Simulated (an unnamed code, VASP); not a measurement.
# GaP in VASP and in the unnamed code

```
Ga P
1.0
     3.83283    0.00000    0.00000
    -1.91641    3.31933    0.00000
     0.00000    0.00000    6.31831
Ga P
2 2
Cartesian
  1.9164 1.1064 3.1595
  0.0000 2.2129 0.0004
  1.9164 1.1064 5.5218
  0.0000 2.2129 2.3627
```

Measurements of this composition are mostly on another form, of space group No. 216.

Alike in both runs: functional PBEsol; k mesh 9 × 9 × 4; occupations gaussian, width 0.02 eV; no spin polarisation.

The unnamed code relaxed the structure, and its values are those at the end. VASP's run is a single point on that final structure, the one shown.

```csv
,VASP,unnamed code
version,VASP 6.6.1,unnamed code
potentials or method,"VASP PAW PBE potentials, release 64 (Ga_d, P)","scalar-relativistic, plane waves, PAW"
plane-wave cutoff (eV),520,420
valence electrons in the cell,36,36
```

The unnamed code gave:

- gap on the k mesh at the Fermi level (eV): 1.29
- least direct gap on the mesh (eV): 1.29
- pressure (GPa): 0.0

Which values does VASP return?

gap on the k mesh at the Fermi level (eV): 1.29; least direct gap on the mesh (eV): 1.29; pressure (GPa): -0.1.

Caveats: the PAW data sets were made with another functional, which shifts forces and pressure a little (VASP); an odd mesh through Γ misses points on the zone boundary, where band edges often lie. Expect the measured gap to be larger: semilocal functionals such as PBEsol lack the derivative discontinuity.

Time and hardware:

- unnamed code: 14 s of wall time on 1 thread of an Intel Xeon 6975P-C (Granite Rapids), started by `dft run input.yaml --threads 1 --pin off --max-ram 2048MiB --backend cpu --events-out ev --progress --plain --runs-dir out`.

Each run was timed once on a host shared with other jobs, which can slow it. The unnamed code's time covers its whole relaxation, of 4 steps. The unnamed code was a development build. These times show the scale of the cost.
